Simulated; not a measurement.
Input, command and steps of a relaxation.

```yaml
crystal:
  lattice:
    - [0.0, 8.0932989931, 7.6666104855]
    - [0.0, -8.0932989931, 7.6666104855]
    - [9.3530235918, 0.0, -7.6666104855]
  atoms:
    - { symbol: Cr, position: [0.9602108396, 0.2899562224, 0.2477263482], spin: 3.0 }
    - { symbol: Cd, position: [0.4582651232, 0.7919716582, 0.25] }
    - { symbol: Cd, position: [0.8332651232, 0.6669716582, 0.5] }
    - { symbol: Cd, position: [0.3332651232, 0.1669716582, 0.5] }
    - { symbol: Cd, position: [0.2082651232, 0.5419716582, 0.75] }
    - { symbol: Cd, position: [0.7082651232, 0.0419716582, 0.75] }
    - { symbol: Cd, position: [0.5832651232, 0.4169716582, 1.0] }
    - { symbol: Cd, position: [0.0832651232, 0.9169716582, 0.0] }
    - { symbol: Cd, position: [0.5419716582, 0.2082651232, 0.25] }
    - { symbol: Cd, position: [0.0419716582, 0.7082651232, 0.25] }
    - { symbol: Cd, position: [0.4169716582, 0.5832651232, 0.5] }
    - { symbol: Cd, position: [0.9169716582, 0.0832651232, 0.5] }
    - { symbol: Cd, position: [0.7919716582, 0.4582651232, 0.75] }
    - { symbol: Cd, position: [0.2919716582, 0.9582651232, 0.75] }
    - { symbol: Cd, position: [0.1669716582, 0.3332651232, 0.0] }
    - { symbol: Cd, position: [0.6669716582, 0.8332651232, 1.0] }
    - { symbol: Te, position: [0.7251882439, 0.4011265637, 0.2511695879] }
    - { symbol: Te, position: [0.2288307212, 0.8959324974, 0.25] }
    - { symbol: Te, position: [0.6038307212, 0.7709324974, 0.5] }
    - { symbol: Te, position: [0.1080680955, 0.269010768, 0.5036293534] }
    - { symbol: Te, position: [0.9788307212, 0.6459324974, 0.75] }
    - { symbol: Te, position: [0.4788307212, 0.1459324974, 0.75] }
    - { symbol: Te, position: [0.3538307212, 0.5209324974, 0.0] }
    - { symbol: Te, position: [0.8502105805, 0.018198364, -0.0041010533] }
    - { symbol: Te, position: [0.1480235929, 0.486930086, 0.2447457189] }
    - { symbol: Te, position: [0.6459324974, 0.9788307212, 0.25] }
    - { symbol: Te, position: [0.0209324974, 0.8538307212, 0.5] }
    - { symbol: Te, position: [0.5209324974, 0.3538307212, 0.5] }
    - { symbol: Te, position: [0.3959324974, 0.7288307212, 0.75] }
    - { symbol: Te, position: [0.8959324974, 0.2288307212, 0.75] }
    - { symbol: Te, position: [0.7709324974, 0.6038307212, 0.0] }
    - { symbol: Te, position: [0.2709324974, 0.1038307212, 0.0] }
  host:
    lattice:
      - [2.338255898, -4.0466494966, 0.0]
      - [2.338255898, 4.0466494966, 0.0]
      - [0.0, 0.0, 7.6666104855]
    atoms:
      - { symbol: Cd, position: [0.8337065349, 0.1662934651, 1.0002367814] }
      - { symbol: Cd, position: [0.1662934651, 0.8337065349, 0.5002367814] }
      - { symbol: Te, position: [0.1671017761, 0.8328982239, 0.8747632186] }
      - { symbol: Te, position: [0.8328982239, 0.1671017761, 0.3747632186] }
basis:
  ecutwfc: 420
  xc_grid: 2
kpoints:
  mp_grid: { grid: [2, 2, 2], shift: [0.5, 0.5, 0.5] }
hamiltonian:
  xc: pbe
scf:
  occupations: { method: gaussian, width: 0.01 }
output:
  forces: true
  stress: false
  eigenvalues: true
  populations: true
  charged_corrections:
    defect_position: [0.95826512, 0.29197166, 0.25]
    epsilon: [[11.8405, 0.0, 0.0], [0.0, 11.8254, 0.0], [0.0, 0.0, 12.4247]]
  write_density: true
  write_potential: true
  elf: true
  volumetric_format: npy
magnetization:
  spin_polarized: true
relax:
  adjacent_minimum: "off"
  f_tol: 0.025
  max_steps: 45
```

```bash
dft run input.yaml --threads 4 --pin off --max-ram 10240MiB --backend cpu --events-out ev --progress --plain --runs-dir out
```

Theory: DFT PBE, scalar-relativistic, plane waves, PAW.

The cell holds a point defect: Cr on a Cd site (a), neutral.

Of 4 frames 4 are shown, positions in Å and forces in eV/Å; the SCF threshold varies from step to step.

```xyz
32
Lattice="0.0000 8.0933 7.6666 0.0000 -8.0933 7.6666 9.3530 0.0000 -7.6666" Properties=species:S:1:pos:R:3:forces:R:3 pbc="T T T" step=1 free_energy_over_end_meV_per_atom=11.13
Cr    2.3170    5.4246    7.6853    0.0704   -0.0953    0.0179
Cd    2.3383   -2.7008    7.6684   -0.0054   -0.0010   -0.0113
Cd    4.6765    1.3459    7.6684    0.1003   -0.0717    0.0567
Cd    4.6765    1.3459    0.0018   -0.0156    0.1359    0.0570
Cd    7.0148   -2.7008    0.0018    0.0227    0.0054    0.0143
Cd    7.0148    5.3925    0.0018   -0.0898   -0.0500    0.0463
Cd    9.3530    1.3459    0.0018   -0.0563   -0.0528    0.0347
Cd    0.0000   -6.7474    7.6684    0.0203   -0.0039    0.0085
Cd    2.3383    2.7008    3.8351    0.0050   -0.0252    0.0385
Cd    2.3383   -5.3925    3.8351   -0.0016   -0.2359    0.0889
Cd    4.6765   -1.3459    3.8351   -0.0774   -0.0451   -0.0093
Cd    4.6765    6.7474    3.8351    0.0194    0.0126   -0.0158
Cd    7.0148    2.7008    3.8351    0.0141   -0.0053   -0.0079
Cd    7.0148   -5.3925    3.8351   -0.0135   -0.0075   -0.0015
Cd    0.0000   -1.3459    3.8351   -0.1109    0.0577    0.0669
Cd    9.3530   -1.3459    3.8351   -0.0099    0.0169   -0.0488
Te    2.3492    2.6227    6.7094   -0.0716    0.8484    0.0822
Te    2.3383   -5.3991    6.7065   -0.0035   -0.0564    0.0611
Te    4.6765   -1.3524    6.7065    0.0299    0.0079    0.0380
Te    4.7105   -1.3026   -0.9702   -0.6060   -0.5155    0.1433
Te    7.0148    2.6942    6.7065   -0.0168    0.0073   -0.0013
Te    7.0148    2.6942   -0.9601    0.0208    0.0143    0.0001
Te    0.0000   -1.3524    6.7065   -0.0390    0.0224    0.0538
Te   -0.0384    6.7337    6.6892    0.6230   -0.1894    0.2013
Te    2.2891   -2.7429    2.9916    0.2594    0.3029   -0.8601
Te    2.3383   -2.6942   10.5398    0.0000   -0.0063    0.0298
Te    4.6765   -6.7409    2.8732    0.0022    0.0085   -0.0115
Te    4.6765    1.3524    2.8732   -0.0014   -0.0191   -0.0158
Te    7.0148   -2.6942    2.8732   -0.0300   -0.0145   -0.0229
Te    7.0148    5.3991    2.8732   -0.0189   -0.0068   -0.0161
Te    0.0000    1.3524   10.5398   -0.0132   -0.0205    0.0006
Te    0.0000    1.3524    2.8732   -0.0067   -0.0178   -0.0178
32
Lattice="0.0000 8.0933 7.6666 0.0000 -8.0933 7.6666 9.3530 0.0000 -7.6666" Properties=species:S:1:pos:R:3:forces:R:3 pbc="T T T" step=2 free_energy_over_end_meV_per_atom=0.63
Cr    2.3329    5.4071    7.6867    0.0187   -0.0419    0.0145
Cd    2.3359   -2.7020    7.6682    0.0036   -0.0163    0.0479
Cd    4.6701    1.3551    7.6711   -0.0626    0.0352   -0.0330
Cd    4.6714    1.3361    0.0048    0.0273   -0.0765   -0.0165
Cd    6.9984   -2.6981    0.0016   -0.0731    0.0211   -0.0085
Cd    7.0248    5.3918    0.0054    0.0758    0.0398   -0.0182
Cd    9.3603    1.3563    0.0048    0.0636    0.0455   -0.0201
Cd    0.0052   -6.7610    7.6699   -0.0316   -0.0629   -0.0121
Cd    2.3383    2.6990    3.8514   -0.0026   -0.0081    0.0396
Cd    2.3380   -5.3980    3.8356   -0.0080    0.0860    0.0134
Cd    4.6621   -1.3539    3.8316   -0.0373   -0.0248    0.0146
Cd    4.6750    6.7466    3.8436   -0.0143   -0.0038    0.0488
Cd    7.0160    2.6977    3.8333   -0.0158   -0.0055   -0.0019
Cd    7.0121   -5.3955    3.8351    0.0134    0.0028   -0.0098
Cd   -0.0008   -1.3475    3.8382    0.0590   -0.0444    0.0006
Cd    9.3520   -1.3483    3.8406   -0.0098   -0.0339    0.0577
Te    2.3381    2.8010    6.7343   -0.0009    0.1230    0.0356
Te    2.3371   -5.4129    6.7199    0.0019    0.0681   -0.0852
Te    4.6843   -1.3497    6.7158   -0.0220    0.0402   -0.0448
Te    4.5810   -1.4063   -0.9385   -0.0783   -0.0426    0.0266
Te    7.0133    2.6943    6.7074    0.0385   -0.0410   -0.0088
Te    7.0173    2.6954   -0.9583   -0.0427   -0.0498   -0.0079
Te   -0.0124   -1.3456    6.7215    0.0236    0.0236   -0.0595
Te    0.0922    6.6883    6.7309    0.0526   -0.0590    0.0036
Te    2.3349   -2.6959    2.8080   -0.0295   -0.0218   -0.0856
Te    2.3380   -2.6977   10.5482   -0.0064    0.0012   -0.0681
Te    4.6762   -6.7412    2.8718   -0.0011   -0.0195    0.0278
Te    4.6739    1.3461    2.8725    0.0022    0.0146    0.0313
Te    7.0053   -2.6975    2.8695    0.0288    0.0137    0.0382
Te    7.0100    5.3972    2.8722    0.0179    0.0040    0.0306
Te   -0.0024    1.3458   10.5410    0.0077    0.0166    0.0149
Te   -0.0002    1.3480    2.8717    0.0015    0.0164    0.0342
32
Lattice="0.0000 8.0933 7.6666 0.0000 -8.0933 7.6666 9.3530 0.0000 -7.6666" Properties=species:S:1:pos:R:3:forces:R:3 pbc="T T T" step=3 free_energy_over_end_meV_per_atom=0.05
Cr    2.3366    5.3997    7.6978   -0.0074    0.0098    0.0074
Cd    2.3375   -2.6893    7.6579   -0.0003    0.0025   -0.0021
Cd    4.6515    1.3830    7.6699    0.0023    0.0123    0.0057
Cd    4.6524    1.3040    0.0061   -0.0089   -0.0038    0.0029
Cd    6.9872   -2.6964    0.0011    0.0094   -0.0086    0.0016
Cd    7.0345    5.3950   -0.0006   -0.0067   -0.0077    0.0000
Cd    9.3784    1.3828    0.0004   -0.0077    0.0078    0.0046
Cd    0.0208   -6.7956    7.6690    0.0094    0.0003    0.0071
Cd    2.3375    2.7080    3.8663   -0.0010   -0.0003   -0.0205
Cd    2.3380   -5.3718    3.8248    0.0013   -0.0031    0.0045
Cd    4.6458   -1.3643    3.8263    0.0121    0.0036    0.0184
Cd    4.6671    6.7340    3.8604   -0.0046   -0.0050   -0.0093
Cd    7.0138    2.6938    3.8378    0.0047   -0.0007   -0.0046
Cd    7.0127   -5.3976    3.8355   -0.0084   -0.0035   -0.0036
Cd    0.0195   -1.3573    3.8298   -0.0032   -0.0008    0.0149
Cd    9.3592   -1.3541    3.8564    0.0070    0.0041   -0.0039
Te    2.3378    2.8497    6.7405    0.0026   -0.0416   -0.0113
Te    2.3359   -5.3959    6.6956    0.0013   -0.0130    0.0197
Te    4.6853   -1.3228    6.7048   -0.0071   -0.0190    0.0040
Te    4.5530   -1.4351   -0.9279    0.0336    0.0187   -0.0097
Te    7.0335    2.6772    6.7143   -0.0176    0.0152    0.0039
Te    6.9942    2.6761   -0.9540    0.0157    0.0149    0.0043
Te   -0.0131   -1.3257    6.7061    0.0050   -0.0076    0.0095
Te    0.1167    6.6543    6.7350   -0.0236    0.0196   -0.0046
Te    2.3315   -2.6966    2.7757    0.0046    0.0039    0.0317
Te    2.3349   -2.6980   10.5259    0.0074   -0.0010    0.0095
Te    4.6703   -6.7507    2.8825    0.0058    0.0079   -0.0169
Te    4.6669    1.3453    2.8839   -0.0047    0.0044   -0.0164
Te    7.0118   -2.6923    2.8815   -0.0086   -0.0027   -0.0130
Te    7.0166    5.3982    2.8796   -0.0129    0.0019   -0.0059
Te    0.0040    1.3488   10.5461   -0.0051   -0.0101   -0.0116
Te    0.0066    1.3482    2.8815    0.0057    0.0018   -0.0167
32
Lattice="0.0000 8.0933 7.6666 0.0000 -8.0933 7.6666 9.3530 0.0000 -7.6666" Properties=species:S:1:pos:R:3:forces:R:3 pbc="T T T" step=4 free_energy_over_end_meV_per_atom=0.00
Cr    2.3354    5.4036    7.7009    0.0003   -0.0030    0.0012
Cd    2.3370   -2.6963    7.6630   -0.0006   -0.0022    0.0034
Cd    4.6477    1.3876    7.6669    0.0031   -0.0026   -0.0017
Cd    4.6584    1.3008    0.0014    0.0010    0.0011    0.0005
Cd    6.9913   -2.6972    0.0015    0.0026   -0.0028    0.0015
Cd    7.0321    5.3949    0.0007   -0.0016   -0.0002    0.0013
Cd    9.3790    1.3868   -0.0003   -0.0030   -0.0001   -0.0010
Cd    0.0145   -6.7944    7.6678   -0.0010    0.0033    0.0017
Cd    2.3365    2.7007    3.8549   -0.0002    0.0013   -0.0069
Cd    2.3359   -5.3708    3.8309    0.0012    0.0001    0.0002
Cd    4.6538   -1.3607    3.8383    0.0010    0.0014    0.0007
Cd    4.6659    6.7386    3.8563   -0.0001   -0.0012   -0.0028
Cd    7.0156    2.6948    3.8323   -0.0024    0.0006   -0.0024
Cd    7.0105   -5.3993    3.8314    0.0024    0.0007   -0.0024
Cd    0.0179   -1.3604    3.8407    0.0005    0.0001   -0.0001
Cd    9.3606   -1.3540    3.8550   -0.0019   -0.0036   -0.0016
Te    2.3368    2.8457    6.7320   -0.0013    0.0039   -0.0009
Te    2.3362   -5.4033    6.7024   -0.0007    0.0020    0.0026
Te    4.6812   -1.3266    6.7124    0.0020    0.0037    0.0034
Te    4.5618   -1.4332   -0.9313   -0.0037   -0.0012   -0.0016
Te    7.0274    2.6815    6.7101    0.0034   -0.0020    0.0023
Te    6.9991    2.6809   -0.9572   -0.0033   -0.0028    0.0025
Te   -0.0090   -1.3274    6.7143   -0.0014    0.0032    0.0011
Te    0.1090    6.6592    6.7342    0.0048   -0.0018   -0.0007
Te    2.3355   -2.6928    2.7871    0.0002    0.0023   -0.0011
Te    2.3366   -2.7004   10.5313    0.0005    0.0008   -0.0044
Te    4.6679   -6.7462    2.8767   -0.0006   -0.0011    0.0025
Te    4.6694    1.3443    2.8770    0.0010   -0.0017    0.0028
Te    7.0116   -2.6930    2.8798   -0.0013    0.0005   -0.0016
Te    7.0143    5.4008    2.8793    0.0007   -0.0012   -0.0012
Te    0.0045    1.3472   10.5430    0.0001    0.0011    0.0013
Te    0.0040    1.3432    2.8772   -0.0018    0.0015    0.0012
```

It took 4.4 min on 4 threads of AMD EPYC 9R45 96-Core Processor (Zen 5), with other jobs on the host, peak memory 7.3 GiB.

Spin-orbit coupling is left out, which matters for the bands of heavy elements. Only parallel moments were tried here.